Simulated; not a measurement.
Ba$_{3}$PbO: pressure against volume

Ba$_{3}$PbO, Pm-3m, a = 5.490 Å. The structure is a COD entry; whether it is the stable form wasn't checked. The program: r2SCAN, PAW, 500 eV, Γ-centred 8×8×8 mesh on 5 atoms, Gaussian smearing 0.10 eV; no spin polarisation. Symmetry fixes shape and atoms, so the cell is only scaled; pressure is positive in compression.

```
V (Å³/atom) P (GPa)
     29.118     6.55
     30.110     4.49
     31.103     2.74
     32.096     1.25
     33.088    -0.01
     34.081    -1.08
     35.074    -1.99
     36.397        ?
```

Task: Take V0 = 33.088 Å³/atom, count pressures from its P0 = -0.01 GPa, fit the third-order Birch–Murnaghan form to the other rows, and predict the missing pressure.

Result: With the Eulerian strain f = ½[(V0/V)^(2/3) − 1] and y = (P − P0)/[3f(1 + 2f)^(5/2)], the form is the line y = B0 + 1.5 B0 (B0′ − 4) f. Rows (f, y): 0.04447, 39.7; 0.03245, 39.5; 0.02105, 39.3; 0.01025, 38.9; -0.00976, 38.4; -0.01906, 38.2. Means f = 0.01323, y = 39.000; Σ(Δf)² = 0.002987, ΣΔfΔy = 0.07375; the slope is their ratio. y = 38.67 + 24.69 f GPa, so B0 = 38.7 GPa and B0′ = 4 + 2 × (24.69)/(3 × 38.67) = 4.43. At V = 36.397, f = -0.03078, y = 37.91 and P = -3.00 GPa. The run gave -3.00 GPa, the same to the digits shown. The form still works here, 22 % of the fitted range beyond its end.

Spin–orbit coupling is left out, which can shift energies with elements as heavy as these.

Wall time of the runs with 5 atoms in the input, where recorded: r2SCAN single point (7 runs), 21 to 38 s each; r2SCAN cell relaxation, 1.8 min. They ran on one thread of Arm Neoverse V1 or Arm Neoverse V2. Launch command: `dft run input.yaml --threads 1 --pin off --max-ram 2560MiB --backend cpu --events-out ev --progress --plain --runs-dir out`. Each time covers all that its run computed. The hosts were shared with other jobs. The program was a development build.
